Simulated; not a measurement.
Crystal: Ag2S.

```xyz
3
Lattice="0.0000 3.1240 3.1240 3.1240 0.0000 3.1240 3.1240 3.1240 0.0000" Properties=species:S:1:pos:R:3 pbc="T T T"
Ag    1.5620    1.5620    1.5620
Ag    4.6860    4.6860    4.6860
S     0.0000    0.0000    0.0000
```

The cell is a database's computed one.

Base run:

* Program: an electronic-structure code
* Functional: PBEsol
* Potentials or basis: built-in PAW
* Cutoff: 420 eV (not typed: the program's choice for these potentials)
* k mesh: 7 × 7 × 7
* Occupations: fermi-dirac, width 0.05 eV
* Spin: no spin polarisation

Its results: band gap on the k mesh none (metal or under the smearing width); pressure -5.1 GPa.

**Question.** The run is repeated on the same cell with these changes: functional from PBEsol to RPBE. What comes out?

**Answer.** Band gap on the k mesh none (metal or under the smearing width); pressure 2.6 GPa.

RPBE binds less tightly than PBEsol, so the same cell stands under more pressure.

Caveats: the PAW data sets come from PBE, with cores solved anew for the run's functional, which leaves a small shift of forces and pressure.

Wall time of the runs with 3 atoms in the input: RPBE band structure, 1 s on 2 threads of AMD EPYC 9R45 (Zen 5); PBEsol band structure, 2.3 s on 2 threads of Intel Xeon Platinum 8488C (Sapphire Rapids). Each time covers all that its run computed. The hosts were shared, so the times are rough. The program was a development build.
